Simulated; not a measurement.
**SO2F2 — ¹⁷O NMR of the central transition**

Cell: a computed structure from the Materials Project (it need not be an observed phase).

```
S O F
1.0
     5.11711    0.00000    0.00000
     0.00000    5.11711    0.00000
     0.00000    0.00000   11.30395
S O F
4 8 8
Direct
  0.91992 0.91992 0.50000
  0.58008 0.41992 0.75000
  0.41992 0.58008 0.25000
  0.08008 0.08008 0.00000
  0.99016 0.66970 0.46068
  0.00984 0.33030 0.96068
  0.66970 0.99016 0.53932
  0.16970 0.50984 0.21068
  0.49016 0.83030 0.28932
  0.33030 0.00984 0.03932
  0.83030 0.49016 0.71068
  0.50984 0.16970 0.78932
  0.61831 0.49288 0.15480
  0.11831 0.00712 0.59520
  0.99288 0.88169 0.90480
  0.00712 0.11831 0.40480
  0.50712 0.38169 0.34520
  0.88169 0.99288 0.09520
  0.38169 0.50712 0.65480
  0.49288 0.61831 0.84520
```

Sites (sets of like atoms) are named by element and the number of their first atom in this list.

All values are calculated (DFT, r2SCAN, plane waves and PAW, scalar-relativistic, 500 eV cutoff, Γ-centred 5×5×2 k-points, Fermi–Dirac smearing 0.02 eV), not measured.

¹⁷O has I = 5/2 and Q = -25.58 mb (Pyykkö 2018); at 23.5 T its Larmor frequency is ν₀ = 135.7 MHz. Only the quadrupole interaction is simulated: positions count from each site's isotropic chemical shift, and J coupling is left out, as are shift anisotropy and dipolar coupling, which fast spinning averages.

**Question.** Simulate the second-order pattern (fast magic-angle spinning, Gaussian broadening 0.3 kHz) of site O (1 S at 1.40 Å).

**Answer.** The calculation gives C_Q = -7.20 MHz and η = 0.20, so ν_Q = 1.08 MHz and the centre of gravity lies at -17.1 ppm (-2.32 kHz).

offset (kHz), height and a bar:
```
   -5.997          0 
   -5.746          4 #
   -5.496          8 ##
   -5.245          8 ##
   -4.994          8 ##
   -4.744          9 ##
   -4.493          9 ###
   -4.243         10 ###
   -3.992         24 #######
   -3.742         51 ###############
   -3.491         79 ########################
   -3.240         85 #########################
   -2.990         67 ####################
   -2.739         59 ##################
   -2.489         57 #################
   -2.238         57 #################
   -1.987         59 ##################
   -1.737         65 ###################
   -1.486         77 #######################
   -1.236        100 ##############################
   -0.985         88 ###########################
   -0.735         64 ###################
   -0.484         25 #######
   -0.233          1
```

At O V_zz points along its bond to S (within 1°).

The largest force is 0.7 eV/Å, so the atoms aren't at the calculated equilibrium and relaxing them would move these values.

The run took 81 s of wall time (80 s of CPU time) and 1.1 GiB at its peak, on 1 thread of Intel Xeon Platinum 8488C (Sapphire Rapids) (x86_64; 48 cores open to the job, memory cap 2.5 GiB, no GPU), a shared host with a load of 0.8 a core.
